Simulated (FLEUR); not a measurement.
# NaCoO2 (R-3m) in FLEUR: a series of runs

The runs below take NaCoO2 through band structure, with LDA, PBEsol.

All numbers are computed with FLEUR MaX-R8.1 (later development tree); they aren't measurements. Logs are shortened: lines on timing, memory, paths and dates and some standing lists are left out, and cuts for length are marked.

## Step 1: The crystal as given

The structure is trigonal, space group R-3m (No. 166). Conventional cell: a = 2.881 Å, b = 2.881 Å, c = 15.440 Å, α = 90.00°, β = 90.00°, γ = 120.00°. Co (site symmetry -3m) is surrounded by 6 O at 1.93 Å. Na (site symmetry -3m) is surrounded by 6 O at 2.30 Å. O (site symmetry 3m) is surrounded by 3 Co at 1.93 Å.

The cell is a database's computed one.

## Step 2: Band structure, LDA, collinear spin, ferromagnetic start

Contents of inp.xml:

```xml
<?xml version="1.0" encoding="UTF-8" standalone="no"?>
<fleurInput fleurInputVersion="0.39">
   <comment>
      NaCoO2                                                                                              
   </comment>
   <calculationSetup>
      <cutoffs Kmax="5.1" Gmax="15.8" GmaxXC="15.8" numbands="0"/>
      <scfLoop itmax="60" minDistance="0.00001" maxIterBroyd="15" imix="Anderson" alpha="0.05" precondParam="0.0" spinf="2.0" sdNocoIR="T"/>
      <coreElectrons ctail="T" frcor="F" kcrel="0" coretail_lmax="0"/>
      <xcFunctional name="vwn" relativisticCorrections="F"/>
      <magnetism jspins="2"/>
      <soc l_soc="F" theta="0.0" phi="0.0" spav="F"/>
      <expertModes spex="0" secvar="F"/>
      <geometryOptimization l_f="F" forcealpha="1.0" forcemix="BFGS" epsdisp="0.00001" epsforce="0.00001"/>
      <ldaU l_linMix="F" mixParam="0.05" spinf="1.0"/>
   </calculationSetup>
   <cell>
      <bzIntegration valenceElectrons="38.0" mode="hist" fermiSmearingEnergy="0.00183747">
         <kPointListSelection listName="default-1"/>
         <!-- k-points included here -->
         <xi:include xmlns:xi="http://www.w3.org/2001/XInclude" href="kpts.xml"> </xi:include>
      </bzIntegration>
      <!-- symmetry operations included here -->
      <xi:include xmlns:xi="http://www.w3.org/2001/XInclude" href="sym.xml"> </xi:include>
      <bulkLattice scale="1.0">
[... 50 lines left out ...]
         <lo type="SCLO" l="1" n="2" eDeriv="2"/>
         <lo type="SCLO" l="2" n="3" eDeriv="2"/>
      </species>
   </atomSpecies>
   <atomGroups>
      <atomGroup species="Cobalt (Co2.000">
         <relPos label="                   1">1.000/2.000 1.000/2.000 1.000/2.000</relPos>
         <force calculate="T" relaxXYZ="TTT"/>
      </atomGroup>
      <atomGroup species="Sodium (Na)">
         <relPos label="                   2">.0000000000 .0000000000 .0000000000</relPos>
         <force calculate="T" relaxXYZ="TTT"/>
      </atomGroup>
      <atomGroup species="Oxygen (O)">
         <relPos label="                   3">-.2305929400 -.2305929400 -.2305929400</relPos>
         <relPos label="                   4">.2305929400 .2305929400 .2305929400</relPos>
         <force calculate="T" relaxXYZ="TTT"/>
      </atomGroup>
   </atomGroups>
   <output dos="F" band="F" slice="F">
      <checks vchk="F" cdinf="F"/>
      <bandDOS minEnergy="-.5*Htr" maxEnergy="0.5*Htr" sigma="0.015" storeEVData="T"/>
      <vacuumDOS vacdos="F" integ="F" star="F" nstars="0" locx1="0.0" locy1="0.0" locx2="0.0" locy2="0.0" nstm="0" tworkf="0.0"/>
      <unfoldingBand unfoldBand="F" supercellX="1" supercellY="1" supercellZ="1"/>
      <plotting iplot="0" polar="F">
         <plot TwoD="T" vec1="  1.0  0.0  0.0" vec2="  0.0  1.0  0.0" vec3="  0.0  0.0  1.0" zero="  0.0  0.0  0.0" file="plot"/>
      </plotting>
      <chargeDensitySlicing numkpt="0" minEigenval="0.0" maxEigenval="0.0" nnne="0" pallst="F"/>
      <specialOutput eonly="F"/>
      <moessbauerParams electricFieldGradient="T" isomerShift="T" coreHyperfine="T" valenceHyperfine="T"/>
      <magneticCircularDichroism mcd="F" energyLo="-10.0" energyUp="0.0"/>
   </output>
  <!-- We include the file relax.xml here to enable relaxations (see documentation) -->
  <xi:include xmlns:xi="http://www.w3.org/2001/XInclude" href="relax.xml"> <xi:fallback/> </xi:include>
</fleurInput>
```

Contents of crystal.txt:

```
NaCoO2
&input cartesian=F /
1.4406845822  0.8317796313  5.1466551420
-1.4406845822  0.8317796313  5.1466551420
0.0000000000  -1.6635592627  5.1466551420
1.8897261246
1.0 1.0 1.0

4
27 0.5000000000  0.5000000000  0.5000000000 : 2.000
11 0.0000000000  0.0000000000  0.0000000000
8 0.7694070600  0.7694070600  0.7694070600
8 0.2305929400  0.2305929400  0.2305929400

&kpt div1=11 div2=11 div3=11 gamma=T /
```

Contents of inp.xml (bands):

```
<?xml version="1.0" encoding="UTF-8" standalone="no"?>
<fleurInput fleurInputVersion="0.39">
   <comment>
      NaCoO2                                                                                              
   </comment>
   <calculationSetup>
      <cutoffs Kmax="5.1" Gmax="15.8" GmaxXC="15.8" numbands="0"/>
      <scfLoop itmax="60" minDistance="0.00001" maxIterBroyd="15" imix="Anderson" alpha="0.05" precondParam="0.0" spinf="2.0" sdNocoIR="T"/>
      <coreElectrons ctail="T" frcor="F" kcrel="0" coretail_lmax="0"/>
      <xcFunctional name="vwn" relativisticCorrections="F"/>
      <magnetism jspins="2"/>
      <soc l_soc="F" theta="0.0" phi="0.0" spav="F"/>
      <expertModes spex="0" secvar="F"/>
      <geometryOptimization l_f="F" forcealpha="1.0" forcemix="BFGS" epsdisp="0.00001" epsforce="0.00001"/>
      <ldaU l_linMix="F" mixParam="0.05" spinf="1.0"/>
   </calculationSetup>
   <cell>
      <bzIntegration valenceElectrons="38.0" mode="hist" fermiSmearingEnergy="0.00183747">
         <kPointListSelection listName="path-1"/>
         <!-- k-points included here -->
         <xi:include xmlns:xi="http://www.w3.org/2001/XInclude" href="kpts.xml"> </xi:include>
      </bzIntegration>
      <!-- symmetry operations included here -->
      <xi:include xmlns:xi="http://www.w3.org/2001/XInclude" href="sym.xml"> </xi:include>
[... 51 lines left out ...]
         <lo type="SCLO" l="1" n="2" eDeriv="2"/>
         <lo type="SCLO" l="2" n="3" eDeriv="2"/>
      </species>
   </atomSpecies>
   <atomGroups>
      <atomGroup species="Cobalt (Co2.000">
         <relPos label="                   1">1.000/2.000 1.000/2.000 1.000/2.000</relPos>
         <force calculate="T" relaxXYZ="TTT"/>
      </atomGroup>
      <atomGroup species="Sodium (Na)">
         <relPos label="                   2">.0000000000 .0000000000 .0000000000</relPos>
         <force calculate="T" relaxXYZ="TTT"/>
      </atomGroup>
      <atomGroup species="Oxygen (O)">
         <relPos label="                   3">-.2305929400 -.2305929400 -.2305929400</relPos>
         <relPos label="                   4">.2305929400 .2305929400 .2305929400</relPos>
         <force calculate="T" relaxXYZ="TTT"/>
      </atomGroup>
   </atomGroups>
   <output dos="F" band="T" slice="F">
      <checks vchk="F" cdinf="F"/>
      <bandDOS minEnergy="-.5*Htr" maxEnergy="0.5*Htr" sigma="0.015" storeEVData="T"/>
      <vacuumDOS vacdos="F" integ="F" star="F" nstars="0" locx1="0.0" locy1="0.0" locx2="0.0" locy2="0.0" nstm="0" tworkf="0.0"/>
      <unfoldingBand unfoldBand="F" supercellX="1" supercellY="1" supercellZ="1"/>
      <plotting iplot="0" polar="F">
         <plot TwoD="T" vec1="  1.0  0.0  0.0" vec2="  0.0  1.0  0.0" vec3="  0.0  0.0  1.0" zero="  0.0  0.0  0.0" file="plot"/>
      </plotting>
      <chargeDensitySlicing numkpt="0" minEigenval="0.0" maxEigenval="0.0" nnne="0" pallst="F"/>
      <specialOutput eonly="F"/>
      <moessbauerParams electricFieldGradient="T" isomerShift="T" coreHyperfine="T" valenceHyperfine="T"/>
      <magneticCircularDichroism mcd="F" energyLo="-10.0" energyUp="0.0"/>
   </output>
  <!-- We include the file relax.xml here to enable relaxations (see documentation) -->
  <xi:include xmlns:xi="http://www.w3.org/2001/XInclude" href="relax.xml"> <xi:fallback/> </xi:include>
</fleurInput>
```

Potentials or basis: all-electron, FLAPW.

On the command line:

```
$ inpgen -f crystal.txt -profile fastHighL
$ # inp.xml edited to the form shown
$ mpirun -n 4 fleur_MPI -pe_per_kpt 1
$ mpirun -n 4 fleur_MPI -pe_per_kpt 1   # second run, on inp.xml (bands)
```

Standard output:

```text
Welcome to FLEUR        (www.flapw.de)
      MaX-Release 8.1          (www.max-centre.eu)

 ========== k-point set info ==========
 Selected k-point list: default-1
 k-point list type: mesh
 11 x 11 x 11
 Number of k points: 146

 ------------Calculation Setup---------------------------
 Number of MPI-tasks      :            4
 Number of PE/node        :            4
 Number of OMP-threads    :            1
 Using exactly            1  PE per kpt
 k-points in parallel     :            4
 pe's per k-point         :            1
 No of k-point loops      :           36
 Info/Warning             : your k-point parallelism is not fully load-balanced
 Eigenvalue solver        :       lapack
 Number of basis functions:          720
 Approximate size of matrices (H+S) per k-point:         0.008 GB
 --------------------------------------------------------
 Using exactly            1  PE per kpt
 Using exactly            1  PE per kpt
 Using exactly            1  PE per kpt
 Iteration:     1   Distance:      36.83743103 me/bohr^3
 Iteration:     2   Distance:      34.53196065 me/bohr^3
 Iteration:     3   Distance:      34.46764352 me/bohr^3
 Iteration:     4   Distance:      19.78429705 me/bohr^3
 Iteration:     5   Distance:      16.69828720 me/bohr^3
 Iteration:     6   Distance:      12.88337879 me/bohr^3
 Iteration:     7   Distance:       7.34125048 me/bohr^3
 Iteration:     8   Distance:       5.48416885 me/bohr^3
 Iteration:     9   Distance:       1.27253926 me/bohr^3
 Iteration:    10   Distance:       1.48932143 me/bohr^3
[... 6 lines left out ...]
 Iteration:    17   Distance:       0.01809252 me/bohr^3
 Iteration:    18   Distance:       0.00750907 me/bohr^3
 Iteration:    19   Distance:       0.00268330 me/bohr^3
 Iteration:    20   Distance:       0.00156957 me/bohr^3
 Iteration:    21   Distance:       0.00215945 me/bohr^3
 Iteration:    22   Distance:       0.00046566 me/bohr^3
 Iteration:    23   Distance:       0.00009489 me/bohr^3
 Iteration:    24   Distance:       0.00009977 me/bohr^3
 Iteration:    25   Distance:       0.00002551 me/bohr^3
 Iteration:    26   Distance:       0.00000866 me/bohr^3

 ********************************************************************
 Run finished successfully
 Stop message:
   all done
 ********************************************************************
```

Wall time 14 min (4 MPI ranks of Intel Xeon at 2.50GHz (Skylake/Cascade Lake), shared host).

Results:

* Free energy: -46329.1511 eV
* Band gap on the k mesh: 0.77 eV, indirect (least direct gap 0.85 eV)
* Band gap along the path: 0.89 eV, indirect (least direct gap 0.95 eV)
* Net moment: 0.00 μB per cell
* Valence electrons inside the program's atomic spheres: Co 15.03; Na 8.56; O 4.71 (radii Co 1.92, Na 2.56, O 1.47 bohr)

Levels at the corners of the path, in eV from the valence-band top:
Spin up:
| point | band 15 | band 16 | band 17 | band 18 | band 19 | band 20 | band 21 | band 22 | band 23 | band 24 |
| --- | --- | --- | --- | --- | --- | --- | --- | --- | --- | --- |
| Γ | -2.31 | -2.31 | -1.20 | -1.20 | -0.23 | 1.86 | 1.86 | 3.72 | 7.85 | 9.88 |
| L | -3.74 | -3.71 | -1.10 | -0.62 | -0.32 | 1.37 | 1.78 | 8.48 | 8.67 | 10.16 |
| B1 | -4.24 | -3.99 | -0.94 | -0.32 | -0.25 | 1.28 | 1.34 | 8.54 | 9.12 | 12.16 |
| B | -4.24 | -3.99 | -0.94 | -0.32 | -0.25 | 1.28 | 1.34 | 8.54 | 9.12 | 12.16 |
| Z | -2.37 | -2.37 | -1.20 | -1.20 | -0.10 | 1.91 | 1.91 | 5.44 | 6.87 | 9.15 |
| Γ | -2.31 | -2.31 | -1.20 | -1.20 | -0.23 | 1.86 | 1.86 | 3.72 | 7.85 | 9.88 |
| X | -4.24 | -4.07 | -0.94 | -0.29 | -0.26 | 1.28 | 1.33 | 8.65 | 9.04 | 12.15 |
| Q | -4.24 | -4.07 | -0.94 | -0.29 | -0.26 | 1.28 | 1.33 | 8.65 | 9.04 | 12.15 |
| F | -3.73 | -3.38 | -1.23 | -0.62 | -0.34 | 1.50 | 1.79 | 7.07 | 8.93 | 10.74 |
| P1 | -3.73 | -3.43 | -1.20 | -0.61 | -0.33 | 1.43 | 1.78 | 7.28 | 9.07 | 10.59 |
| Z | -2.37 | -2.37 | -1.20 | -1.20 | -0.10 | 1.91 | 1.91 | 5.44 | 6.87 | 9.15 |
| L | -3.74 | -3.71 | -1.10 | -0.62 | -0.32 | 1.37 | 1.78 | 8.48 | 8.67 | 10.16 |
| P | -3.73 | -3.43 | -1.20 | -0.61 | -0.33 | 1.43 | 1.78 | 7.28 | 9.07 | 10.59 |
Spin down:
```tsv
point	band 16	band 17	band 18	band 19	band 20	band 21	band 22	band 23
Γ	-2.31	-1.20	-1.20	-0.23	1.86	1.86	3.72	7.85
L	-3.71	-1.10	-0.62	-0.32	1.37	1.78	8.48	8.67
B1	-3.99	-0.94	-0.32	-0.25	1.28	1.34	8.54	9.12
B	-3.99	-0.94	-0.32	-0.25	1.28	1.34	8.54	9.12
Z	-2.37	-1.20	-1.20	-0.10	1.91	1.91	5.44	6.87
Γ	-2.31	-1.20	-1.20	-0.23	1.86	1.86	3.72	7.85
X	-4.07	-0.94	-0.29	-0.26	1.28	1.33	8.65	9.04
Q	-4.07	-0.94	-0.29	-0.26	1.28	1.33	8.65	9.04
F	-3.38	-1.23	-0.62	-0.34	1.50	1.79	7.07	8.93
P1	-3.43	-1.20	-0.61	-0.33	1.43	1.78	7.28	9.07
Z	-2.37	-1.20	-1.20	-0.10	1.91	1.91	5.44	6.87
L	-3.71	-1.10	-0.62	-0.32	1.37	1.78	8.48	8.67
P	-3.43	-1.20	-0.61	-0.33	1.43	1.78	7.28	9.07
```

Core levels (eV from the Fermi level):
```csv
atom,levels
1 Co,"1s1/2 -7568.0, 2s1/2 -889.7, 2p1/2 -772.0, 2p3/2 -757.2"
2 Na,1s1/2 -1022.5
3 O,1s1/2 -502.8
4 O,1s1/2 -502.8
```

Caveat: the starting moments collapsed, and a magnetic state may lie lower.

## Step 3: Band structure, PBEsol, collinear spin, ferromagnetic start

Changes to inp.xml since step 2:

```diff
@@ -9,3 +9,3 @@
       <coreElectrons ctail="T" frcor="F" kcrel="0" coretail_lmax="0"/>
-      <xcFunctional name="vwn" relativisticCorrections="F"/>
+      <xcFunctional name="PBEs" relativisticCorrections="F"/>
       <magnetism jspins="2"/>
```

crystal.txt is that of step 2.

Changes to inp.xml (bands) since step 2:

```diff
@@ -9,3 +9,3 @@
       <coreElectrons ctail="T" frcor="F" kcrel="0" coretail_lmax="0"/>
-      <xcFunctional name="vwn" relativisticCorrections="F"/>
+      <xcFunctional name="PBEs" relativisticCorrections="F"/>
       <magnetism jspins="2"/>
```

Potentials or basis: all-electron, FLAPW.

On the command line:

```
$ inpgen -f crystal.txt -profile fastHighL
$ # inp.xml edited to the form shown
$ mpirun -n 4 fleur_MPI -pe_per_kpt 1
$ mpirun -n 4 fleur_MPI -pe_per_kpt 1   # second run, on inp.xml (bands)
```

Standard output:

```text
Welcome to FLEUR        (www.flapw.de)
      MaX-Release 8.1          (www.max-centre.eu)

 ========== k-point set info ==========
 Selected k-point list: default-1
 k-point list type: mesh
 11 x 11 x 11
 Number of k points: 146

 ------------Calculation Setup---------------------------
 Number of MPI-tasks      :            4
 Number of PE/node        :            4
 Number of OMP-threads    :            1
 Using exactly            1  PE per kpt
 k-points in parallel     :            4
 pe's per k-point         :            1
 No of k-point loops      :           36
 Info/Warning             : your k-point parallelism is not fully load-balanced
 Eigenvalue solver        :       lapack
 Number of basis functions:          720
 Approximate size of matrices (H+S) per k-point:         0.008 GB
 --------------------------------------------------------
 Using exactly            1  PE per kpt
 Using exactly            1  PE per kpt
 Using exactly            1  PE per kpt
 Iteration:     1   Distance:      34.05195593 me/bohr^3
 Iteration:     2   Distance:      32.15720109 me/bohr^3
 Iteration:     3   Distance:      31.90949679 me/bohr^3
 Iteration:     4   Distance:      26.79090512 me/bohr^3
 Iteration:     5   Distance:      28.21781613 me/bohr^3
 Iteration:     6   Distance:       4.92896681 me/bohr^3
 Iteration:     7   Distance:       4.06015388 me/bohr^3
 Iteration:     8   Distance:       2.49329635 me/bohr^3
 Iteration:     9   Distance:       2.38209896 me/bohr^3
 Iteration:    10   Distance:       1.82669662 me/bohr^3
[... 9 lines left out ...]
 Iteration:    20   Distance:       0.01218052 me/bohr^3
 Iteration:    21   Distance:       0.00361237 me/bohr^3
 Iteration:    22   Distance:       0.00265081 me/bohr^3
 Iteration:    23   Distance:       0.00179570 me/bohr^3
 Iteration:    24   Distance:       0.00089458 me/bohr^3
 Iteration:    25   Distance:       0.00010291 me/bohr^3
 Iteration:    26   Distance:       0.00003932 me/bohr^3
 Iteration:    27   Distance:       0.00003890 me/bohr^3
 Iteration:    28   Distance:       0.00001160 me/bohr^3
 Iteration:    29   Distance:       0.00000182 me/bohr^3

 ********************************************************************
 Run finished successfully
 Stop message:
   all done
 ********************************************************************
```

It took 15 min on 4 MPI ranks of Intel Xeon at 2.50GHz (Skylake/Cascade Lake), shared host.

What came out:

* Free energy: -46378.7916 eV
* Band gap on the k mesh: 0.86 eV, indirect (least direct gap 0.94 eV)
* Band gap along the path: 0.98 eV, indirect (least direct gap 1.04 eV)
* Net moment: 0.00 μB per cell
* Valence electrons inside the program's atomic spheres: Co 15.01; Na 8.55; O 4.72 (radii Co 1.92, Na 2.56, O 1.47 bohr)

Levels at the corners of the path, in eV from the valence-band top:
Spin up:
```tsv
point	band 15	band 16	band 17	band 18	band 19	band 20	band 21	band 22	band 23	band 24
Γ	-2.27	-2.27	-1.20	-1.20	-0.23	1.95	1.95	3.80	7.88	10.00
L	-3.70	-3.67	-1.09	-0.62	-0.33	1.45	1.87	8.65	8.82	10.27
B1	-4.20	-3.96	-0.94	-0.32	-0.26	1.38	1.43	8.70	9.29	12.38
B	-4.20	-3.96	-0.94	-0.32	-0.26	1.38	1.43	8.70	9.29	12.38
Z	-2.33	-2.33	-1.19	-1.19	-0.10	2.00	2.00	5.57	6.88	9.23
Γ	-2.27	-2.27	-1.20	-1.20	-0.23	1.95	1.95	3.80	7.88	10.00
X	-4.20	-4.03	-0.95	-0.30	-0.27	1.37	1.42	8.81	9.22	12.37
Q	-4.20	-4.03	-0.95	-0.30	-0.27	1.37	1.42	8.81	9.22	12.37
F	-3.70	-3.34	-1.22	-0.62	-0.34	1.58	1.88	7.19	9.12	10.84
P1	-3.69	-3.39	-1.18	-0.62	-0.34	1.51	1.87	7.41	9.26	10.69
Z	-2.33	-2.33	-1.19	-1.19	-0.10	2.00	2.00	5.57	6.88	9.23
L	-3.70	-3.67	-1.09	-0.62	-0.33	1.45	1.87	8.65	8.82	10.27
P	-3.69	-3.39	-1.18	-0.62	-0.34	1.51	1.87	7.41	9.26	10.69
```
Spin down:
```
point  band 17  band 18  band 19  band 20  band 21  band 22
    Γ    -1.20    -1.20    -0.23     1.95     1.95     3.80
    L    -1.09    -0.62    -0.33     1.45     1.87     8.65
   B1    -0.94    -0.32    -0.26     1.38     1.43     8.70
    B    -0.94    -0.32    -0.26     1.38     1.43     8.70
    Z    -1.19    -1.19    -0.10     2.00     2.00     5.57
    Γ    -1.20    -1.20    -0.23     1.95     1.95     3.80
    X    -0.95    -0.30    -0.27     1.37     1.42     8.81
    Q    -0.95    -0.30    -0.27     1.37     1.42     8.81
    F    -1.22    -0.62    -0.34     1.58     1.88     7.19
   P1    -1.18    -0.62    -0.34     1.51     1.87     7.41
    Z    -1.19    -1.19    -0.10     2.00     2.00     5.57
    L    -1.09    -0.62    -0.33     1.45     1.87     8.65
    P    -1.18    -0.62    -0.34     1.51     1.87     7.41
```

Core levels (eV from the Fermi level):
```
atom                                                   levels
1 Co  1s1/2 -7576.6, 2s1/2 -890.5, 2p1/2 -771.9, 2p3/2 -757.1
2 Na                                            1s1/2 -1025.1
 3 O                                             1s1/2 -504.5
 4 O                                             1s1/2 -504.5
```

Caveat: the starting moments collapsed, and a magnetic state may lie lower.
